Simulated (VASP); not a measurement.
# HBr (Fmmm) in VASP: reference runs

Reference runs on HBr: the cell as given and a disturbed copy.

Everything below comes from runs of VASP 6.6.1. Logs are shortened: lines on timing, memory, paths and dates and some standing lists are left out, and cuts for length are marked.

**1. Starting point**

The structure is orthorhombic, space group Fmmm (No. 69). The conventional cell has a = 5.555 Å, b = 5.640 Å, c = 6.063 Å, α = 90.00°, β = 90.00°, γ = 90.00°. Around Br (site symmetry mmm) lie 6 H at 2.78 to 3.03 Å. Around H (site symmetry mmm) lie 6 Br at 2.78 to 3.03 Å.

**2. Single point, PBE**

INCAR

```
SYSTEM = HBr
  PREC = Accurate
  ENCUT = 520
  EDIFF = 1E-7
  ISMEAR = -1
  SIGMA = 0.05
  LREAL = .False.
  LASPH = .True.
  NELM = 80
  ALGO = Normal
  ISIF = 2
  LWAVE = .False.
  LCHARG = .False.
  GGA = PE
  NBANDS = 11
```

KPOINTS

```
regular mesh
0
Gamma
  8 8 8
  0 0 0
```

POSCAR

```
HBr
1.0
    0.0000000000      2.8200000000      3.0315000000
    2.7775000000      0.0000000000      3.0315000000
    2.7775000000      2.8200000000      0.0000000000
Br H
1 1
Direct
    0.5000000000      0.5000000000      0.5000000000
    0.0000000000      0.0000000000      0.0000000000
```

Potentials or basis: VASP PAW PBE potentials, release 64 (Br, H).

Run with:

```sh
> cat potpaw_PBE.64/Br/POTCAR potpaw_PBE.64/H/POTCAR > POTCAR
> mpirun -np 1 vasp_std > vasp.out
```

OUTCAR:

```text
SYSTEM = HBr
   PREC = Accurate
   ENCUT = 520
   EDIFF = 1E-7
   ISMEAR = -1
   LREAL = .False.
   LASPH = .True.
   NELM = 80
   ISIF = 2
   GGA = PE

 ion  position               nearest neighbor table
   1  0.500  0.500  0.500-
   2  0.000  0.000  0.000-

  LATTYP: Found a face centered orthorhombic cell.
 ALAT       =     5.5550000000
 B/A-ratio  =     1.0153015302
 C/A-ratio  =     1.0914491449

  Lattice vectors:

 A1 = (   0.0000000000,   2.8200000000,   3.0315000000)
 A2 = (   2.7775000000,   0.0000000000,   3.0315000000)
 A3 = (   2.7775000000,   2.8200000000,   0.0000000000)

Analysis of symmetry for initial positions (statically):
=====================================================================
 Subroutine PRICEL returns:
 Original cell was already a primitive cell.

 Routine SETGRP: Setting up the symmetry group for a
 face centered orthorhombic supercell.

 Subroutine GETGRP returns: Found  8 space group operations
 (whereof  8 operations were pure point group operations)
 out of a pool of  8 trial point group operations.

The static configuration has the point symmetry D_2h.

Analysis of symmetry for dynamics (positions and initial velocities):
=====================================================================
 Subroutine PRICEL returns:
 Original cell was already a primitive cell.

 Routine SETGRP: Setting up the symmetry group for a
 face centered orthorhombic supercell.

 Subroutine GETGRP returns: Found  8 space group operations
 (whereof  8 operations were pure point group operations)
 out of a pool of  8 trial point group operations.

The dynamic configuration has the point symmetry D_2h.

 Subroutine INISYM returns: Found  8 space group operations
 (whereof  8 operations are pure point group operations),
 and found     1 'primitive' translations

----------------------------------------------------------------------------------------

                                     Primitive cell

  volume of cell :      47.4888

  direct lattice vectors                    reciprocal lattice vectors
     0.000000000  2.820000000  3.031500000    -0.180018002  0.177304965  0.164934851
     2.777500000  0.000000000  3.031500000     0.180018002 -0.177304965  0.164934851
     2.777500000  2.820000000  0.000000000     0.180018002  0.177304965 -0.164934851

  length of vectors
[... 114 lines left out ...]
   ISIF   =      2    stress and relaxation
   ISYM   =      2    0-nonsym 1-usesym 2-fastsym
   POTIM  = 0.5000    time-step for ionic-motion
   TEBEG  =    0.0;   TEEND  =   0.0 temperature during run
   PSTRESS=    0.0 pullay stress
   NELECT =       8.0000    total number of electrons
   NUPDOWN=      -1.0000    fix difference up-down
   EMIN   =  10.00;   EMAX   =-10.00  energy-range for DOS
   EFERMI =   0.00;   METHOD = LEGACY
   ISMEAR =    -1;   SIGMA  =   0.05  broadening in eV -4-tet -1-fermi 0-gaus
   EFERMI_NEDOS =   21; number of points for ismear=-14 and -15
   IALGO  =     38    algorithm
   IMIX   =      4    mixing-type and parameters
     AMIX     =   0.40;   BMIX     =  1.00
     AMIX_MAG =   1.60;   BMIX_MAG =  1.00
  volume/ion in A,a.u.               =      23.74       160.23
  Fermi-wavevector in a.u.,A,eV,Ry     =   0.904152  1.708599 11.122628  0.817490
  Thomas-Fermi vector in A             =   2.027564
   LORBIT       =      0    0 simple, 1 ext, 2 COOP (PROOUT), +10 PAW based schemes
   GGA     = PE    functional components
   LHFCALC =     F    Hartree Fock is set to
   AEXX    =    0.0000 exact exchange contribution
   IVDW    =     0    specifies the selected vdW correction
   LEPSILON=     F    determine dielectric tensor
   LRPA    =     F    only Hartree local field effects (RPA)
 non-spin polarized calculation
  energy-cutoff  :      520.00
  volume of cell :       47.49
 maximum number of plane-waves:      1299
   NGX = 15   NGY = 15   NGZ = 15

 number of electron       8.0000000 magnetization

 Free energy of the ion-electron system (eV)
  ---------------------------------------------------
  ext. energy  EPLUGINS =         0.00000000
  ---------------------------------------------------
  free energy    TOTEN  =        -2.65622065 eV

  energy without entropy =       -2.64874899  energy(sigma->0) =       -2.65248482

 E-fermi :  -1.9209     XC(G=0):  -7.5745

 val. band max:       -1.9850113014   @ k =   0.1250   0.0000   0.0000
 cond. band min:      -1.9153647142   @ k =   0.0000   0.0000   0.0000
 fundamental gap:      0.0696465872
 Fermi energy:        -1.9208573434

 k-point     1 :       0.0000    0.0000    0.0000
  band No.  band energies     occupation
      1     -15.2980      2.00000
      2      -2.5039      1.99998
      3      -2.0302      1.79801
      4      -1.9920      1.61169
      5      -1.9154      0.94513
      6       7.9123      0.00000
      7       9.0514      0.00000
      8       9.5849      0.00000
      9       9.6887      0.00000
     10      11.5578      0.00000
     11      12.0266      0.00000
[... 533 lines left out ...]
 k-point    40 :      -0.1250    0.2500    0.1250
  band No.  band energies     occupation
      1     -15.0361      2.00000
      2      -4.5217      2.00000
      3      -2.4309      1.99993
      4      -2.2226      1.99523
      5      -0.4588      0.00000
      6       7.0388      0.00000
      7       7.4617      0.00000
      8       9.3711      0.00000
      9      10.4377      0.00000
     10      10.4509      0.00000
     11      13.3730      0.00000

 [... further k-points ...]

------------------------ aborting loop because EDIFF is reached ----------------------------------------

  FORCE on cell =-STRESS in cart. coord.  units (eV):
  Direction    XX          YY          ZZ          XY          YZ          ZX
  --------------------------------------------------------------------------------------
  -------------------------------------------------------------------------------------
  Total       -2.7589455     -2.3858018     -1.1394003     -0.0000000      0.0000000      0.0000000
  in kB      -93.0814127    -80.4922760    -38.4411319     -0.0000000      0.0000000      0.0000000
  external PRESSURE =     -70.6716069 kB  Pullay stress =       0.0000000 kB

 VOLUME and BASIS-vectors are now :
 -----------------------------------------------------------------------------
  energy-cutoff  :      520.00
  volume of cell :       47.49
      direct lattice vectors                 reciprocal lattice vectors
     0.000000000  2.820000000  3.031500000    -0.180018002  0.177304965  0.164934851
     2.777500000  0.000000000  3.031500000     0.180018002 -0.177304965  0.164934851
     2.777500000  2.820000000  0.000000000     0.180018002  0.177304965 -0.164934851

 POSITION                                       TOTAL-FORCE (eV/Angst)
 -----------------------------------------------------------------------------------
      2.77750      2.82000      3.03150         0.000000      0.000000      0.000000
      0.00000      0.00000      0.00000         0.000000     -0.000000      0.000000
 -----------------------------------------------------------------------------------
    total drift:                               -0.000000     -0.000000      0.000000

  FREE ENERGIE OF THE ION-ELECTRON SYSTEM (eV)
  ---------------------------------------------------
  free  energy   TOTEN  =        -2.6562206481 eV

  energy  without entropy=       -2.6487489913  energy(sigma->0) =       -2.65248482
```

stdout:

```text
POSCAR found type information on POSCAR BrH
 POSCAR found :  2 types and       2 ions
 scaLAPACK will be used
 LDA part: xc-table for (Slater+PW92), standard interpolation
 POSCAR, INCAR and KPOINTS ok, starting setup
 FFT: planning ... GRIDC
 FFT: planning ... GRID_SOFT
 FFT: planning ... GRID
 WAVECAR not read
 entering main loop
```

Wall time 43 s (1 thread of Intel Xeon Platinum 8488C (Sapphire Rapids), shared host); peak memory 0.2 GiB.

Results:

```
Free energy            : -2.6562 eV
Pressure               : -7.1 GPa
Band gap on the k mesh : none (metal or under the smearing width)
```

Levels at points of the mesh, in eV from the Fermi level:
```csv
k point,band 2,band 3,band 4,band 5,band 6,band 7
"(0.00, 0.00, 0.00)",-0.58,-0.11,-0.07,0.01,9.83,10.97
"(0.50, 0.00, 0.00)",-3.22,-0.34,-0.19,1.93,7.05,9.75
"(0.50, 0.50, 0.00)",-1.91,-0.69,-0.62,-0.59,8.55,11.33
"(0.50, 0.00, 0.50)",-1.95,-1.01,-0.66,-0.61,8.33,12.07
"(0.00, 0.50, 0.50)",-1.95,-1.01,-0.67,-0.67,8.26,12.23
```

**3. Single point, PBE (atoms moved at random, drawn with an rms of 0.05 Å)**

INCAR

```
PREC = Accurate
ENCUT = 520
EDIFF = 1E-7
ISMEAR = -1
SIGMA = 0.05
LREAL = F
LASPH = T
NELM = 100
ALGO = Normal
ISIF = 2
LWAVE = F
LCHARG = F
GGA = PE
NBANDS = 11
```

KPOINTS

```
Automatic mesh
0
Gamma
  8 8 8
```

POSCAR

```
HBr
1.0
    0.0000000000      2.8200000000      3.0315000000
    2.7775000000      0.0000000000      3.0315000000
    2.7775000000      2.8200000000      0.0000000000
Br H
1 1
Direct
    0.4933150000      0.4896190000      0.5164060000
    0.0063490000     -0.0042020000      0.0025160000
```

Potentials or basis: VASP PAW PBE potentials, release 64 (Br, H).

Run with:

```sh
> cat potpaw_PBE.64/Br/POTCAR potpaw_PBE.64/H/POTCAR > POTCAR
> mpirun -np 1 vasp_std > vasp.out
```

OUTCAR:

```text
PREC = Accurate
   ENCUT = 520
   EDIFF = 1E-7
   ISMEAR = -1
   LREAL = F
   LASPH = T
   NELM = 100
   ISIF = 2
   GGA = PE

 ion  position               nearest neighbor table
   1  0.493  0.490  0.516-
   2  0.006  0.996  0.003-

  LATTYP: Found a face centered orthorhombic cell.
 ALAT       =     5.5550000000
 B/A-ratio  =     1.0153015302
 C/A-ratio  =     1.0914491449

  Lattice vectors:

[... 769 lines left out ...]
     11      11.5866      0.00000

 [... further k-points ...]

------------------------ aborting loop because EDIFF is reached ----------------------------------------

  FORCE on cell =-STRESS in cart. coord.  units (eV):
  Direction    XX          YY          ZZ          XY          YZ          ZX
  --------------------------------------------------------------------------------------
  -------------------------------------------------------------------------------------
  Total       -2.7502106     -2.3717082     -1.1656074      0.0002747     -0.0006356     -0.0065766
  in kB      -92.7867136    -80.0167837    -39.3253080      0.0092670     -0.0214425     -0.2218828
  external PRESSURE =     -70.7096018 kB  Pullay stress =       0.0000000 kB

 VOLUME and BASIS-vectors are now :
 -----------------------------------------------------------------------------
  energy-cutoff  :      520.00
  volume of cell :       47.49
      direct lattice vectors                 reciprocal lattice vectors
     0.000000000  2.820000000  3.031500000    -0.180018002  0.177304965  0.164934851
     2.777500000  0.000000000  3.031500000     0.180018002 -0.177304965  0.164934851
     2.777500000  2.820000000  0.000000000     0.180018002  0.177304965 -0.164934851

 POSITION                                       TOTAL-FORCE (eV/Angst)
 -----------------------------------------------------------------------------------
      2.79423      2.84741      2.97976         0.096229      0.009386     -0.099809
      2.77282      0.02500      3.03801        -0.096229     -0.009386      0.099809
 -----------------------------------------------------------------------------------
    total drift:                               -0.000128      0.000015     -0.000015

  FREE ENERGIE OF THE ION-ELECTRON SYSTEM (eV)
  ---------------------------------------------------
  free  energy   TOTEN  =        -2.6601658028 eV

  energy  without entropy=       -2.6529780797  energy(sigma->0) =       -2.65657194
```

It took 1.9 min on 1 thread of Intel Xeon Platinum 8488C (Sapphire Rapids), shared host; peak memory 0.27 GiB.

What came out:

* Free energy: -2.6602 eV
* Pressure: -7.1 GPa
* Largest force: 0.139 eV/Å
* Band gap on the k mesh: none (metal or under the smearing width)

Forces on the atoms (eV/Å):
```
Br   0.096  0.009 -0.100
H   -0.096 -0.009  0.100
```

Levels at points of the mesh, in eV from the Fermi level:
| k point | band 1 | band 2 | band 3 | band 4 | band 5 | band 6 | band 7 | band 8 | band 9 |
| --- | --- | --- | --- | --- | --- | --- | --- | --- | --- |
| (0.00, 0.00, 0.00) | -13.38 | -0.59 | -0.11 | -0.07 | 0.00 | 9.83 | 10.97 | 11.50 | 11.60 |
| (0.50, 0.00, 0.00) | -13.04 | -3.22 | -0.34 | -0.19 | 1.93 | 7.05 | 9.75 | 10.34 | 13.37 |
| (0.50, 0.50, 0.50) | -13.04 | -3.23 | -0.34 | -0.19 | 1.93 | 7.05 | 9.75 | 10.34 | 13.37 |
| (0.00, 0.00, 0.50) | -13.04 | -3.22 | -0.34 | -0.19 | 1.93 | 7.05 | 9.75 | 10.34 | 13.37 |
| (0.00, 0.50, 0.00) | -13.04 | -3.23 | -0.34 | -0.19 | 1.93 | 7.05 | 9.75 | 10.34 | 13.37 |
| (0.50, 0.50, 0.00) | -13.02 | -1.93 | -0.71 | -0.62 | -0.56 | 8.55 | 11.32 | 13.51 | 14.19 |
| (0.50, 0.00, 0.50) | -12.93 | -1.95 | -1.02 | -0.72 | -0.54 | 8.32 | 12.06 | 13.01 | 13.41 |
| (0.00, 0.50, 0.50) | -12.92 | -1.96 | -1.01 | -0.77 | -0.58 | 8.26 | 12.23 | 13.05 | 13.46 |
